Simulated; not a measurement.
# A series in volume per atom on TiB

Results calculated with an electronic-structure code, not measured. Periodic Kohn-Sham DFT of a crystal at fixed atoms; pressure and stress are positive in compression; the energy is the free energy less that of spherical unpolarised free atoms; site moments are those in the method's own spheres, positive along +z.

Cell of the first row (space group F-43m, No. 216):
```
cell vectors (Å)
   0.0000     2.0585     2.0585
   2.0585     0.0000     2.0585
   2.0585     2.0585     0.0000
atoms (fractions of the cell vectors)
Ti  0.75000  0.75000  0.75000
B   0.00000  0.00000  0.00000
```

Settings of every row: method frozen-core PAW; functional PBE; relativity scalar; k mesh 13x13x13; filling fermi-dirac; smearing width 0.05 eV; wave cutoff 420 eV; paw set soft_2.

Atom start moment: 0 on all atoms.

Limits: all rows lie far from zero pressure; cell far from its zero-pressure volume.

```
row  volume per atom (Å³)  pressure (GPa)
  1                 8.722         149.038
  2                 8.996         133.843
  3                 9.274         119.933
  4                 9.552               ?
  5                 9.831          96.085
```

Question: what pressure should row 4 give?

Worked fit of pressure. Take u = (V_r/V)^(2/3) − 1 with V_r = 9.135 Å³ an atom, which is twice the finite (Eulerian) strain; such expansions in the strain, on which the Birch-Murnaghan equation of state is built, carry the rest volume and the bulk modulus. The shown rows have u = 0.03132, 0.01027, -0.01002, -0.04777. Least squares give pressure = 126.7078 + 684.559 × u + 910.34 × u² GPa; a straight line predicts inner rows, each left out in turn, worse (root mean square 0.89 against 0.018 GPa). The rows lie off it by -0.003, 0.009, -0.007, 0.001 (root mean square 0.0059 GPa). The withheld row has u = -0.02932, so the fit gives 126.7078 + 684.559 × (-0.02932) + 910.34 × (-0.02932)² = 107.419 GPa.

The calculation gave 107.4 GPa. The fit lies 0.019 GPa (0.036 % of the column's range) above it; its largest miss of a shown row is 0.009 GPa.

Timing: 5 timed runs behind this (inputs of 2 atoms) needed 1.8 to 12 s of wall time each (median 2.1 s), on one thread (processor not recorded). The program was a development build.
